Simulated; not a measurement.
Runs of the program on Ni. It takes space group Im-3m (No. 229, cubic). The conventional cell has a = 2.767 Å, b = 2.767 Å, c = 2.767 Å, α = 90.00°, β = 90.00°, γ = 90.00°. Around Ni (site symmetry m-3m) lie 8 Ni at 2.40 Å. This isn't the form of Ni at room conditions, which is fcc.

```tsv
task	level	spin	U	cutoff (eV)	basis error allowed	gap on the mesh (eV)	pressure (GPa)	moment (μB)	V0 of scaled cells (Å³/atom)	B0 (GPa)
equation of state	PBEsol	collinear, ferromagnetic start	-	-	0.0005 eV/atom	-	-	-	10.48	220
band structure	LDA	collinear, ferromagnetic start	-	339	0.001 eV/atom	-	-10.3	0.55	-	-
equation of state	r2SCAN	collinear, ferromagnetic start	-	-	0.001 eV/atom	-	-	-	10.58	217
single point	PBEsol	collinear, ferromagnetic start	-	339	0.001 eV/atom	none	(a)	0.59	-	-
single point	PBEsol	off	-	339	0.001 eV/atom	none	(b)	-	-	-
density of states	PBEsol+U	collinear, ferromagnetic start	Ni d U = 2 eV	339	0.001 eV/atom	none	-2.2	0.60	-	-
density of states	PBEsol+U	collinear, ferromagnetic start	Ni d U = 4 eV	339	0.001 eV/atom	none	(c)	(d)	-	-
```

Alike in all rows: potentials or basis all-electron LAPW, scalar-relativistic; cell as given; k mesh 13 × 13 × 13; smearing fermi-dirac 0.05 eV.

Q: Estimate the missing entries.

A: (a) -2.4; (b) -4.5; (c) -1.3; (d) 0.63.

Caveats: the magnetic state may not be the lowest (some runs); U is the effective U less J, on atomic orbitals that reach past the spheres (some runs); the U is typed as a test and isn't derived for this compound (some runs).

A k mesh can miss the band edges.

A gap of «none» marks a metal or a gap under the smearing width.

Not every run made on this cell is shown here.

Time and hardware: 7 timed runs behind this needed 3.1 s to 1.7 min of wall time each (median 11 s), on 2 threads of various AMD EPYC, Arm Neoverse and Intel Xeon processors. Of these: PBEsol single point (2 runs), 3.1 to 7.5 s each; LDA band structure, 13 s; PBEsol equation of state, 62 s; r2SCAN equation of state, 1.7 min. This isn't a like-for-like benchmark. The hosts were shared, and the program was a development build.
